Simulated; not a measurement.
WN2 under changes of volume

One of the cells (13.180 Å³/atom); the others are scaled copies at fixed shape and fractional positions:

```
W N
1.0
     1.44500    0.83427    5.46667
    -1.44500    0.83427    5.46667
     0.00000   -1.66854    5.46667
W N
1 2
Direct
  0.00000 0.00000 0.00000
  0.82300 0.82300 0.82300
  0.17700 0.17700 0.17700
```

* Program: an electronic-structure code
* Functional: LDA
* Potentials or basis: built-in PAW
* Cutoff: 420 eV (not typed: the program's choice for these potentials)
* k mesh: 11 × 11 × 11
* Occupations: fermi-dirac, width 0.05 eV
* Spin: no spin polarisation

| volume (Å³/atom) | energy over the lowest point (meV/atom) | pressure (GPa) | largest force (eV/Å) |
| --- | --- | --- | --- |
| 12.390 | 0.00 | -22.2 | 0.406 |
| 12.653 | ? | ? | ? |
| 12.917 | 80.10 | -26.5 | 0.226 |
| 13.180 | 125.21 | -28.3 | 0.148 |
| 13.444 | 173.12 | -29.9 | 0.076 |
| 13.708 | 223.59 | -31.3 | 0.008 |
| 13.971 | 276.27 | -32.6 | 0.057 |

**Question.** What does the run at 12.653 Å³/atom give?

**Answer.** Energy over the lowest point 38.25 meV/atom; pressure -24.4 GPa; largest force 0.311 eV/Å.

Worked out: A Birch-Murnaghan fit of order 3 (a polynomial in V^(-2/3)) to the other rows has no minimum within the range. It gives 38.22 meV/atom at 12.653 Å³/atom, against the run's 38.25, and -dE/dV = -24.4 GPa, against -24.4.

Energies are extrapolated to zero smearing.

Caveats: the PAW data sets come from PBE, with cores solved anew for the run's functional, which leaves a small shift of forces and pressure.

Run times: 7 timed runs behind this (LDA single point; inputs of 3 atoms) took 3.6 to 5.6 s of wall time each (median 3.9 s), on one thread of Intel Xeon at 2.3 GHz. Launch command: `dft run input.yaml --threads 1 --pin off --max-ram 3584MiB --backend cpu --events-out ev --progress --plain --runs-dir out`. The hosts were shared with other jobs. The program was a development build.
